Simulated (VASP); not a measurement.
# SiO2 (Cristobalite) (P4_12_12) in VASP: settings compared

Aim: see how the results for SiO2 (Cristobalite) move with the level of theory and the settings. Levels: LDA, PBEsol, PBE+D3(BJ). Tasks: single point, atomic charges, electron localisation function, relaxation of cell and atoms.

All numbers are computed with VASP 6.6.1; they aren't measurements. Logs are shortened: lines on timing, memory, paths and dates and some standing lists are left out, and cuts for length are marked.

### 1 Starting point

The structure is tetragonal, space group P4_12_12 (No. 92). The conventional cell has a = 4.982 Å, b = 4.982 Å, c = 6.963 Å, α = 90.00°, β = 90.00°, γ = 90.00°. Around Si (site symmetry 2) lie 4 O at 1.60 to 1.61 Å. Around O (site symmetry 1) lie 2 Si at 1.60 to 1.61 Å.

### 2 Single point, LDA

INCAR

```
PREC = Accurate
ENCUT = 460
EDIFF = 1E-7
ISMEAR = 0
SIGMA = 0.05
LREAL = F
LASPH = T
NELM = 100
ALGO = Normal
ISIF = 2
LWAVE = F
LCHARG = F
NBANDS = 44
ADDGRID = F
```

KPOINTS

```
regular mesh
0
Gamma
  7 7 5
```

POSCAR

```
SiO2
1.0
    4.9820000000      0.0000000000      0.0000000000
    0.0000000000      4.9820000000      0.0000000000
    0.0000000000      0.0000000000      6.9630000000
Si O
4 8
Direct
    0.8162370000      0.1987920000      0.7572000000
    0.7005220000      0.7109030000      0.5028880000
    0.2071490000      0.8124350000      0.2540460000
    0.2793880000      0.3013810000      0.0012930000
    0.1062280000      0.2356920000      0.8285720000
    0.2457680000      0.6138920000      0.0467340000
    0.9023310000      0.7890350000      0.3380620000
    0.7338070000      0.3990410000      0.5768160000
    0.6104800000      0.2399460000      0.9270160000
    0.7397700000      0.8992420000      0.6859670000
    0.3953390000      0.7429820000      0.4416650000
    0.2330260000      0.0997750000      0.1726810000
```

Potentials or basis: VASP PAW LDA potentials, release 64 (Si, O).

On the command line:

```console
> cat potpaw_LDA.64/Si/POTCAR potpaw_LDA.64/O/POTCAR > POTCAR
> mpirun -np 1 vasp_std > vasp.out
```

OUTCAR:

```text
PREC = Accurate
   ENCUT = 460
   EDIFF = 1E-7
   ISMEAR = 0
   LREAL = F
   LASPH = T
   NELM = 100
   ISIF = 2

 Found    123 irreducible k-points:

 Following reciprocal coordinates:
            Coordinates               Weight
  0.000000  0.000000  0.000000      1.000000
  0.142857  0.000000  0.000000      2.000000
  0.000000  0.142857  0.000000      2.000000
  0.285714  0.000000  0.000000      2.000000
  0.000000  0.285714  0.000000      2.000000
  0.428571  0.000000  0.000000      2.000000
   k-points           NKPTS =    123   k-points in BZ     NKDIM =    123   number of bands    NBANDS=     44
   number of dos      NEDOS =    301   number of ions     NIONS =     12
   total plane-waves  NPLWV =  64800
   dimension x,y,z NGX =    36 NGY =   36 NGZ =   50
   dimension x,y,z NGXF=    72 NGYF=   72 NGZF=  100
   ions per type =               4   8
   NGX,Y,Z   is equivalent  to a cutoff of  12.01, 12.01, 11.94 a.u.
   NGXF,Y,Z  is equivalent  to a cutoff of  24.03, 24.03, 23.88 a.u.
 SYSTEM =  unknown system
   PREC   = accura    normal or accurate (medium, high low for compatibility)
   ISTART =      0    job   : 0-new  1-cont  2-samecut
   ICHARG =      2    charge: 1-file 2-atom 10-const
   ISPIN  =      1    spin polarized calculation?
   LNONCOLLINEAR =      F non collinear calculations
   LSORBIT =      F    spin-orbit coupling
   LASPH  =      T    aspherical Exc in radial PAW
   ENCUT  =  460.0 eV  33.81 Ry    5.81 a.u.   8.71  8.71 12.18*2*pi/ulx,y,z
   NELM   =    100;   NELMIN=  2; NELMDL= -5     # of ELM steps
   EDIFF  = 0.1E-06   stopping-criterion for ELM
   LREAL  =      F    real-space projection
   EDIFFG = 0.1E-05   stopping-criterion for IOM
   NSW    =      0    number of steps for IOM
   IBRION =     -1    ionic relax: 0-MD 1-quasi-New 2-CG
   NFREE  =      0    steps in history (QN), initial steepest desc. (CG)
   ISIF   =      2    stress and relaxation
   ISYM   =      2    0-nonsym 1-usesym 2-fastsym
   POTIM  = 0.5000    time-step for ionic-motion
   TEBEG  =    0.0;   TEEND  =   0.0 temperature during run
   PSTRESS=    0.0 pullay stress
   NELECT =      64.0000    total number of electrons
   NUPDOWN=      -1.0000    fix difference up-down
   EMIN   =  10.00;   EMAX   =-10.00  energy-range for DOS
   EFERMI =   0.00;   METHOD = LEGACY
   ISMEAR =     0;   SIGMA  =   0.05  broadening in eV -4-tet -1-fermi 0-gaus
   EFERMI_NEDOS =   21; number of points for ismear=-14 and -15
   IALGO  =     38    algorithm
   IMIX   =      4    mixing-type and parameters
     AMIX     =   0.40;   BMIX     =  1.00
     AMIX_MAG =   1.60;   BMIX_MAG =  1.00
  volume/ion in A,a.u.               =      14.40        97.19
  Fermi-wavevector in a.u.,A,eV,Ry     =   1.175620  2.221599 18.804365  1.382082
  Thomas-Fermi vector in A             =   2.311997
   LORBIT       =      0    0 simple, 1 ext, 2 COOP (PROOUT), +10 PAW based schemes
   GGA     = CA    functional components
   LHFCALC =     F    Hartree Fock is set to
   AEXX    =    0.0000 exact exchange contribution
   IVDW    =     0    specifies the selected vdW correction
   LEPSILON=     F    determine dielectric tensor
   LRPA    =     F    only Hartree local field effects (RPA)
 non-spin polarized calculation
 Gauss-broadening in eV      SIGMA  =   0.05
  energy-cutoff  :      460.00
  volume of cell :      172.82
 maximum number of plane-waves:      3904
   NGX = 17   NGY = 17   NGZ = 25

 number of electron      64.0000002 magnetization

 Free energy of the ion-electron system (eV)
  ---------------------------------------------------
  ext. energy  EPLUGINS =         0.00000000
  ---------------------------------------------------
  free energy    TOTEN  =      -102.38755832 eV

  energy without entropy =     -102.38755832  energy(sigma->0) =     -102.38755832

 E-fermi :   0.3574     XC(G=0):  -8.9664

 val. band max:        0.1106487976   @ k =   0.0000   0.0000   0.0000
 cond. band min:       5.1174712751   @ k =   0.0000   0.0000   0.0000
 fundamental gap:      5.0068224775
 Fermi energy:         0.3574157127

 k-point     1 :       0.0000    0.0000    0.0000
  band No.  band energies     occupation
      1     -19.6796      2.00000
      2     -18.8967      2.00000
      3     -18.5647      2.00000
      4     -17.5128      2.00000
      5     -17.4235      2.00000
      6     -17.2521      2.00000
[... 36 lines left out ...]
     43      10.8357      0.00000
     44      11.1611      0.00000

 k-point     2 :       0.1429    0.0000    0.0000
  band No.  band energies     occupation
      1     -19.6485      2.00000
      2     -18.8724      2.00000
      3     -18.5711      2.00000
      4     -17.5957      2.00000
      5     -17.4137      2.00000
      6     -17.2512      2.00000
[... 36 lines left out ...]
     43      10.9215      0.00000
     44      11.2082      0.00000

 k-point     3 :       0.0000    0.1429    0.0000
  band No.  band energies     occupation
      1     -19.6477      2.00000
      2     -18.9214      2.00000
      3     -18.5345      2.00000
      4     -17.5123      2.00000
      5     -17.4224      2.00000
      6     -17.2786      2.00000
[... 36 lines left out ...]
     43      10.9570      0.00000
     44      11.0419      0.00000

 k-point     4 :       0.2857    0.0000    0.0000
  band No.  band energies     occupation
      1     -19.5695      2.00000
      2     -18.8368      2.00000
      3     -18.5604      2.00000
      4     -17.7485      2.00000
      5     -17.4480      2.00000
      6     -17.2413      2.00000
[... 36 lines left out ...]
     43      10.7621      0.00000
     44      11.0258      0.00000

 k-point     5 :       0.0000    0.2857    0.0000
  band No.  band energies     occupation
      1     -19.5638      2.00000
      2     -18.9875      2.00000
      3     -18.4624      2.00000
      4     -17.5128      2.00000
      5     -17.4181      2.00000
      6     -17.3315      2.00000
[... 36 lines left out ...]
     43      10.7527      0.00000
     44      11.1064      0.00000

 k-point     6 :       0.4286    0.0000    0.0000
  band No.  band energies     occupation
      1     -19.4932      2.00000
      2     -18.8478      2.00000
      3     -18.4997      2.00000
      4     -17.8852      2.00000
      5     -17.4913      2.00000
      6     -17.2324      2.00000
[... 36 lines left out ...]
     43      10.6388      0.00000
     44      10.8379      0.00000

 [... further k-points ...]

------------------------ aborting loop because EDIFF is reached ----------------------------------------

  FORCE on cell =-STRESS in cart. coord.  units (eV):
  Direction    XX          YY          ZZ          XY          YZ          ZX
  --------------------------------------------------------------------------------------
  -------------------------------------------------------------------------------------
  Total        1.8405194      0.5197366      1.2190418      3.4919820     -0.1529430      4.2001020
  in kB       17.0626759      4.8182578     11.3012199     32.3726858     -1.4178694     38.9373671
  external PRESSURE =      11.0607179 kB  Pullay stress =       0.0000000 kB

 VOLUME and BASIS-vectors are now :
 -----------------------------------------------------------------------------
  energy-cutoff  :      460.00
  volume of cell :      172.82
      direct lattice vectors                 reciprocal lattice vectors
     4.982000000  0.000000000  0.000000000     0.200722601  0.000000000  0.000000000
     0.000000000  4.982000000  0.000000000     0.000000000  0.200722601  0.000000000
     0.000000000  0.000000000  6.963000000     0.000000000  0.000000000  0.143616257

 POSITION                                       TOTAL-FORCE (eV/Angst)
 -----------------------------------------------------------------------------------
      4.06649      0.99038      5.27238        -4.116763      0.005164     -2.364472
      3.49000      3.54172      3.50161         0.466821     -1.674377      2.114513
      1.03202      4.04755      1.76892        -0.635243     -3.384999     -0.187328
      1.39191      1.50148      0.00900         5.923465      0.679283      0.413029
      0.52923      1.17422      5.76935         0.067889     -0.719413     -2.384451
      1.22442      3.05841      0.32541        -0.226605      1.526093      3.309535
      4.49541      3.93097      2.35393         1.162855     -0.118412     -1.484145
      3.65583      1.98802      4.01637         0.742430      0.285164      0.084014
      3.04141      1.19541      6.45481        -3.016342      1.215775      2.288599
      3.68553      4.48002      4.77639         0.981166      0.231109      0.085292
      1.96958      3.70154      3.07531        -1.590152      0.302540     -2.309943
      1.16094      0.49708      1.20238         0.240480      1.652073      0.435357
 -----------------------------------------------------------------------------------
    total drift:                                0.000787      0.000047      0.000701

  FREE ENERGIE OF THE ION-ELECTRON SYSTEM (eV)
  ---------------------------------------------------
  free  energy   TOTEN  =      -102.3875583166 eV

  energy  without entropy=     -102.3875583166  energy(sigma->0) =     -102.38755832
```

It took 5.4 min on 1 thread of Intel Xeon 6975P-C (Granite Rapids), shared host; peak memory 0.57 GiB.

The run converged, but some of its settings lie outside the range that counts as converged, so its numbers aren't taken as properties of the crystal.

Results:

```yaml
Free_energy: -102.3876 eV
Pressure: 1.1 GPa
Largest_force: 5.977 eV/Å
Band_gap_on_the_k_mesh: 5.01 eV, direct
```

Caveat: the cutoff is under 1.25 times the usual one of these potentials, so pressure, stress and relaxed cells hold a basis-set (Pulay) error; an odd mesh through Γ misses points on the zone boundary, where band edges often lie; the cell was measured hot, at 340 K.

[end of part 1 of 2]
